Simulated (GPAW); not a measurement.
# HgSe (F-43m) in GPAW: further runs

The runs below take HgSe through equation of state, band structure, with LDA, optPBE-vdW, vdW-DF.

Everything below comes from runs of GPAW 26.7.0. Logs are shortened: lines on timing, memory, paths and dates and some standing lists are left out, and cuts for length are marked. The log counts tension as positive stress, the text compression.

**Measured values to compare with.**

From “The pseudo-binary mercury chalcogenide alloy HgSe0.7S0.3 at high pressure: a mechanism of the zinc blende/cinnabar reconstructive phase transition”, 2002, arxiv:cond-mat/0209548, for a bulk crystal of HgSe: bulk modulus 51.6 ± 0.2 GPa.

The runs below are set against these values where they give the same quantity.

## Step 1: The structure

The structure is cubic, space group F-43m (No. 216). Conventional cell: a = 6.078 Å, b = 6.078 Å, c = 6.078 Å, α = 90.00°, β = 90.00°, γ = 90.00°. Hg (site symmetry -43m) has 4 Se at 2.63 Å as nearest neighbours. Se (site symmetry -43m) is surrounded by 4 Hg at 2.63 Å.

## Step 2: Equation of state, LDA

File run.py:

```python
from ase import Atoms
from ase.eos import EquationOfState
from ase.io import Trajectory
from ase.units import GPa
from gpaw import GPAW, PW, setup_paths

setup_paths.insert(0, '.')

atoms = Atoms(['Hg', 'Se'],
              cell=[[0.0, 3.039, 3.039],
                    [3.039, 0.0, 3.039],
                    [3.039, 3.039, 0.0]],
              scaled_positions=[[0.0, 0.0, 0.0],
                                [0.75, 0.75, 0.75]],
              pbc=True)

traj = Trajectory('eos.traj', 'w')
volumes, energies = [], []
for x in [0.94, 0.96, 0.98, 1.0, 1.02, 1.04, 1.06]:
    a = atoms.copy()
    a.set_cell(atoms.cell * x**(1 / 3), scale_atoms=True)
    calc = GPAW(mode=PW(600),
                xc='LDA',
                kpts={'size': (6, 6, 6), 'gamma': True},
                occupations={'name': 'fermi-dirac', 'width': 0.05},
                nbands=18,
                convergence={'density': 1e-05, 'energy': 1e-05},
                maxiter=150,
                txt=f'eos-{x:.2f}.txt')
    a.calc = calc
    energies.append(a.get_potential_energy(force_consistent=True))
    volumes.append(a.get_volume())
    p = -a.get_stress()[:3].mean() / GPa
    calc.write(f'eos-{x:.2f}.gpw')
    traj.write(a)
    print(f'{x:.2f} {volumes[-1]:10.4f} A^3 {energies[-1]:14.6f} eV {p:9.3f} GPa', flush=True)

v0, e0, B = EquationOfState(volumes, energies, eos='birchmurnaghan').fit()
print(f'V0 = {v0:.4f} A^3, E0 = {e0:.6f} eV, B0 = {B / GPa:.2f} GPa')
```

Potentials or basis: PAW data sets generated in the run's folder for this functional, pw.

Started as:

```console
$ gpaw-setup -f LDA Hg Se
$ OMP_NUM_THREADS=1 python run.py
```

Output:

```text
__  _  _
 | _ |_)|_||  |
 |__||  | ||/\| - 26.7.0

Input parameters:
  mode=PW(ecut=600.0),
  convergence={'density': 1e-05, 'energy': 1e-05},
  kpts=MonkhorstPack(size=(6, 6, 6), gamma=True),
  maxiter=150,
  nbands=18,
  occupations=Occupations(name='fermi-dirac', width=0.05),
  xc=XC(name='LDA')

Diagonalizing LCAO Hamiltonian
Converting LCAO to pw mode

                     Se

       Hg

Atoms  # Å, Bohr magnetons
|   | symbol |        x |        y |        z |    initial magnetic moments |
|---|--------|----------|----------|----------|-----------------------------|
| 0 |     Hg | 0.000000 | 0.000000 | 0.000000 | ( 0.0000,  0.0000,  0.0000) |
| 1 |     Se | 4.465443 | 4.465443 | 4.465443 | ( 0.0000,  0.0000,  0.0000) |

Unit cell  # Å
| periodic |        x |        y |        z |  lengths |    angles |
|----------|----------|----------|----------|----------|-----------|
|      yes | 0.000000 | 2.976962 | 2.976962 | 4.210060 | 60.000000 |
|      yes | 2.976962 | 0.000000 | 2.976962 | 4.210060 | 60.000000 |
|      yes | 2.976962 | 2.976962 | 0.000000 | 4.210060 | 60.000000 |

Number of symmetries: 24
Symmetry operations  # r_c * U_cc + t_c -> r_c
|    | kind |            matrix            |
|----|------|------------------------------|
|  0 |  E   |  1, 0, 0,  0, 1, 0,  0, 0, 1 |
|  1 |  σ   |  1, 0, 0,  0, 0, 1,  0, 1, 0 |
|  2 |  σ   |  1, 0,-1,  0, 1,-1,  0, 0,-1 |
|  3 |  C3  |  1, 0,-1,  0, 0,-1,  0, 1,-1 |
|  4 |  C3  |  1,-1, 0,  0,-1, 1,  0,-1, 0 |
|  5 |  σ   |  1,-1, 0,  0,-1, 0,  0,-1, 1 |
|  6 |  σ   |  0, 1, 0,  1, 0, 0,  0, 0, 1 |
|  7 |  C3  |  0, 1, 0,  0, 0, 1,  1, 0, 0 |
|  8 |  C2  |  0, 1,-1,  1, 0,-1,  0, 0,-1 |
|  9 |  S4  |  0, 1,-1,  0, 0,-1,  1, 0,-1 |
| 10 |  C3  |  0, 0, 1,  1, 0, 0,  0, 1, 0 |
| 11 |  σ   |  0, 0, 1,  0, 1, 0,  1, 0, 0 |
| 12 |  S4  |  0, 0,-1,  1, 0,-1,  0, 1,-1 |
| 13 |  C3  |  0, 0,-1,  0, 1,-1,  1, 0,-1 |
| 14 |  S4  |  0,-1, 1,  1,-1, 0,  0,-1, 0 |
| 15 |  C2  |  0,-1, 1,  0,-1, 0,  1,-1, 0 |
| 16 |  C3  |  0,-1, 0,  1,-1, 0,  0,-1, 1 |
| 17 |  S4  |  0,-1, 0,  0,-1, 1,  1,-1, 0 |
| 18 |  S4  | -1, 1, 0, -1, 0, 1, -1, 0, 0 |
| 19 |  C3  | -1, 1, 0, -1, 0, 0, -1, 0, 1 |
| 20 |  C3  | -1, 0, 1, -1, 1, 0, -1, 0, 0 |
| 21 |  S4  | -1, 0, 1, -1, 0, 0, -1, 1, 0 |
| 22 |  σ   | -1, 0, 0, -1, 1, 0, -1, 0, 1 |
| 23 |  C2  | -1, 0, 0, -1, 0, 1, -1, 1, 0 |

BZ-sampling:
  Number of BZ points: 216
  Number of IBZ points: 16

  Monkhorst-Pack size: [6, 6, 6]
  Monkhorst-Pack shift: [0.08333333333333333, 0.08333333333333333, 0.08333333333333333]

K-points  # in reciprocal-cell coordinates
|     |                                coordinates |     weight |
|-----|--------------------------------------------|------------|
|   0 | (  0.00000000,   0.00000000,   0.00000000) | 0.00462963 |
|   1 | (  0.16666667,   0.16666667,   0.00000000) | 0.02777778 |
|   2 | (  0.16666667,   0.16666667,   0.16666667) | 0.03703704 |
|   3 | (  0.33333333,   0.16666667,   0.16666667) | 0.05555556 |
|   4 | (  0.33333333,   0.33333333,  -0.33333333) | 0.05555556 |
|   5 | (  0.33333333,   0.33333333,   0.00000000) | 0.02777778 |
|   6 | (  0.33333333,   0.33333333,   0.16666667) | 0.11111111 |
|   7 | (  0.33333333,   0.33333333,   0.33333333) | 0.03703704 |
|   8 | (  0.50000000,   0.33333333,  -0.33333333) | 0.11111111 |
|   9 | (  0.50000000,   0.33333333,  -0.16666667) | 0.05555556 |
| ... |                                            |            |
|  15 | (  0.50000000,   0.50000000,   0.50000000) | 0.01851852 |

Plane wave coefficients: 1807
Cutoff: 600.0 eV

Spin-components: 1 (collinear spins)
Bands:           18
Projectors:      11
Spin-degeneracy: 2
Datatype:        complex128

Parallelization:
  kpt:    1
  domain: 1
  band:   1

Density:
  Valence electrons: 24.0
  Components: 1
  Grid points: [24 24 24]
  Charge: 0.0  # |e|

Potential:
  Grid points: [24 24 24]

species:
  Hg:
    name:    Mercury
    Z:       80.0
    valence: 18
    core:    62
    charge:  0.0  # [|e|]
    compensation charges:
      type: gauss
      rc: 0.41  # [Å]
      lmax: 2
    cutoffs:
      filter: 2.17  # [Å]
      core: 2.06  # [Å]
    projectors
    | kind |    occ | energy [eV] | rcut [Å] |
    |------|--------|-------------|----------|
    |   6s |  2.000 |      -7.094 |    1.307 |
    |   5p |  6.000 |     -66.817 |    1.291 |
    |   6p |  0.000 |      -1.195 |    1.291 |
    |   5d | 10.000 |     -10.099 |    1.302 |
    |    s |        |      20.118 |    1.307 |
    |    d |        |      17.112 |    1.302 |

    Using partial waves for Hg as LCAO basis

  Se:
    name:    Selenium
    Z:       34.0
    valence: 6
    core:    28
    charge:  0.0  # [|e|]
    compensation charges:
      type: gauss
      rc: 0.27  # [Å]
      lmax: 2
    cutoffs:
      filter: 1.77  # [Å]
      core: 2.67  # [Å]
    projectors
    | kind |    occ | energy [eV] | rcut [Å] |
    |------|--------|-------------|----------|
    |   4s |  2.000 |     -17.472 |    0.847 |
    |   4p |  4.000 |      -6.656 |    1.005 |
    |    s |        |       9.739 |    0.847 |
    |    p |        |      20.555 |    1.005 |
    |    d |        |       0.000 |    0.847 |

    Using partial waves for Se as LCAO basis

Reference energy: -598882.134714  # eV

eigensolver:
  PPCG
  Converge bands: occupied
  niter=2

density mixing:
  MSR1-Mixer
  Pratt-step length: 0.05
  Maximum mixing coefficient: 0.75
  Old densities: 10
  SVD Regularization: 0.005
  Good broyden scale: 1.0
  Trust region scale: 1.0
  Backstep threshold: 4.0
  History deletion threshold: 6.0
  Fourier metric: weight=20.0, sigma=0.015

occupation numbers:
  Fermi-Dirac:
    width: 0.0500  # eV

poisson solver:
  ecut: 4800.0  # eV

xc functional:
  name: None

convergence criteria:
- Maximum integral of absolute [dens]ity change: 1e-05 electrons / valence electron
- Maximum [total energy] change in last 3 cyles: 1e-05 eV / valence electron
- Maximum integral of absolute [eigenst]ate change: 4e-08 eV^2 / valence electron
maximum number of iterations: 150

SCF iterations
|iter     | |      energy | eigst |  dens |
|---------|-|-------------|-------|-------|
|iter:   1| |   -6.472940 | -0.10 |       |
|iter:   2| |   -6.413988 | -2.21 | -1.40 |
|iter:   3| |   -6.244053 | -1.90 | -1.44 |
|iter:   4| |   -6.251493 | -2.83 | -1.92 |
|iter:   5| |   -6.254828 | -3.42 | -2.29 |
|iter:   6| |   -6.254972 | -5.09 | -3.34 |
|iter:   7| |   -6.254987c| -5.61 | -3.72 |
|iter:   8| |   -6.254987c| -7.12 | -4.48 |
|iter:   9| |   -6.254987c| -7.58c| -5.14c|

Converged in 9 steps
Energy contributions relative to reference atoms: (reference = -598882.134714)

Energy contributions:
  Kinetic:          36.914358
  Coulomb:         -30.579773
  Zero:             -2.260459
  External:          0.000000
  Xc:              -10.328643
  Entropy:          -0.000940
  Spinorbit:         0.000000
  ----------------------------
  Free energy:      -6.255457
  Extrapolated:     -6.254987

dipole moment: (-17.087902, -17.087902, -17.087902)  # |e|*Ang

Fermi level: 4.984
Eigenvalues  # (at kpt = [0.000, 0.000, 0.000])
| band index |      eig [eV] | occ [0-2] |
|------------|---------------|-----------|
|          0 |       -58.395 |     2.000 |
|        ... |               |           |
|          5 |        -2.742 |     2.000 |
|          6 |        -2.742 |     2.000 |
|          7 |        -1.908 |     2.000 |
|          8 |        -1.908 |     2.000 |
|          9 |         3.963 |     2.000 |
|         10 |         4.949 |     1.344 |
|         11 |         4.949 |     1.344 |
|         12 |         4.949 |     1.344 |
|         13 |        10.264 |     0.000 |
|         14 |        10.264 |     0.000 |
|         15 |        10.264 |     0.000 |
|         16 |        13.404 |     0.000 |
|         17 |        16.412 |     0.000 |

No gap
No difference between direct/indirect transitions

Stress tensor  # eV/Ang^3
|         x |         y |         z |
|-----------|-----------|-----------|
| -0.025397 | -0.000000 | -0.000000 |
| -0.000000 | -0.025397 |  0.000000 |
| -0.000000 |  0.000000 | -0.025397 |

# Writing to eos-0.94.gpw (mode='')
```

Run time: 72 s. Hardware: 1 thread of Arm Neoverse V1, shared host; peak memory 0.21 GiB.

What came out:

| Property | Result |
| --- | --- |
| Equilibrium volume | 28.06 Å³/atom |
| Bulk modulus | 57 GPa |
| Pressure derivative of the bulk modulus | 5.0 |

Energy against volume, from the lowest point:
```
volume (Å³/atom)  energy (meV/atom)
          26.383              20.24
          26.944               8.59
          27.505               2.04
          28.067               0.00
          28.628               2.00
          29.189               7.54
          29.751              16.24
```

Spin-orbit coupling is left out, which matters for the levels of Hg.

(Part 1 of 2 ends here.)
